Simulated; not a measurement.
**Equilibrium volume of BN by functional**

```xyz
2
Lattice="0.0000 1.8075 1.8075 1.8075 0.0000 1.8075 1.8075 1.8075 0.0000" Properties=species:S:1:pos:R:3 pbc="T T T"
B     0.0000    0.0000    0.0000
N     2.7113    2.7113    2.7113
```

Conventional cell: a = 3.615 Å, b = 3.615 Å, c = 3.615 Å, α = 90.00°, β = 90.00°, γ = 90.00°. B (atom 1) is surrounded by 4 N at 1.57 Å. N (atom 2) has 4 B at 1.57 Å as nearest neighbours.

The cell is COD entry 9008834, as deposited and not checked against the literature; nothing was relaxed.

All-electron LAPW, scalar-relativistic.

Settings: a Γ-centred 11×11×11 k mesh, Fermi–Dirac smearing of 0.02 eV, basis error target 0.5 meV/atom, no spin polarisation.

With PBE, a Birch–Murnaghan fit over five volumes gives V0 = 5.95 Å³/atom, B0 = 371.9 GPa and B0′ = 3.68. At the listed cell (5.91 Å³/atom) the functionals give these pressures:

```json
{"functional": "PBE", "P (GPa)": "3.02"}
{"functional": "LDA", "P (GPa)": "-10.85"}
{"functional": "PBEsol", "P (GPa)": "-2.93"}
{"functional": "r²SCAN", "P (GPa)": "-1.67"}
```

Taking the stiffness at this cell, B = B0 + B0′P = 383.0 GPa, to hold for all functionals, estimate each one's zero-pressure volume for this shape.

Murnaghan's form from the cell, V0 = V (1 − B0′P/B)^(−1/B0′), gives LDA 5.75, PBEsol 5.86, r²SCAN 5.88 Å³/atom, against 5.95 for PBE; in length, LDA -1.2 %, PBEsol -0.5 %, r²SCAN -0.4 % from PBE. Each functional's own stiffness differs, by 20 to 30 % at times, and the shifts of volume are uncertain by as much.

A second LDA run at V/V(cell) = 0.96 gives 5.12 GPa. Use both LDA points to improve its estimate.

The mean modulus over that step is −ΔP/Δln V = 391 GPa. A Murnaghan curve with the same B0′ through both points has B0 = 402 GPa and V0 = 5.74 Å³/atom, which confirms the first estimate of 5.75.

A second PBEsol run at V/V(cell) = 0.96 gives 13.58 GPa. Use both PBEsol points to improve its estimate.

The mean modulus over that step is −ΔP/Δln V = 404 GPa. A Murnaghan curve with the same B0′ through both points has B0 = 385 GPa and V0 = 5.86 Å³/atom, which confirms the first estimate of 5.86.

Cost: 10 timed runs behind this (inputs of 2 atoms) took 6.1 to 10 s of wall time each (median 7.2 s), on one thread (processor not recorded). The program was a development build.
